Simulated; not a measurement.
# Property card for BiAu2

Theory: DFT PBE, scalar-relativistic, plane waves, PAW.

Plane waves to 420 eV, a k mesh through Γ of 8×8×8 on the computed 6-atom cell and Gaussian smearing (0.10 eV); no spin polarisation.

The structure is relaxed at this level of theory with its symmetry kept. Whether it is the stable form of this composition wasn't checked.

```cif
data_structure
_symmetry_space_group_name_H-M 'Fd-3m:1'
_symmetry_Int_Tables_number 227
_cell_length_a 8.0850
_cell_length_b 8.0850
_cell_length_c 8.0850
_cell_angle_alpha 90.000
_cell_angle_beta 90.000
_cell_angle_gamma 90.000
_cell_volume 528.49
loop_
_atom_site_label
_atom_site_type_symbol
_atom_site_symmetry_multiplicity
_atom_site_Wyckoff_symbol
_atom_site_fract_x
_atom_site_fract_y
_atom_site_fract_z
_atom_site_occupancy
Bi1 Bi 8 b 0.00000 0.00000 0.50000 1
Au1 Au 16 c 0.12500 0.12500 0.12500 1
```

```
Space group                                                       : Fd-3m (No. 227)
Volume per atom                                                   : 148.6 bohr³
Formation energy from the elements' standard states (uncorrected) : -0.056 eV/atom
Kohn–Sham band gap                                                : none (metal)
Density of states at the Fermi level                              : 1.14 states/eV per cell
Löwdin character within 0.5 eV of the Fermi level                 : Bi 6p 57 %, Au 6s 15 %, Au 5d 14 %, unprojected 12 %
Bader charges (e)                                                 : Bi (2 in the cell) 0.58, Au (4 in the cell) -0.29
```

Spin-orbit coupling is left out, which matters for the bands of heavy elements.

Time and hardware: 3 timed runs behind this took 5.2 to 84 s of wall time each, on one thread of Arm Neoverse V2 (where recorded). Among them: PBE single point, 84 s. Launch command of the longest: `dft run input.yaml --threads 1 --pin off --max-ram 2560MiB --backend cpu --events-out ev --progress --plain --runs-dir out`. Some hosts were shared with other jobs. The program was a development build.
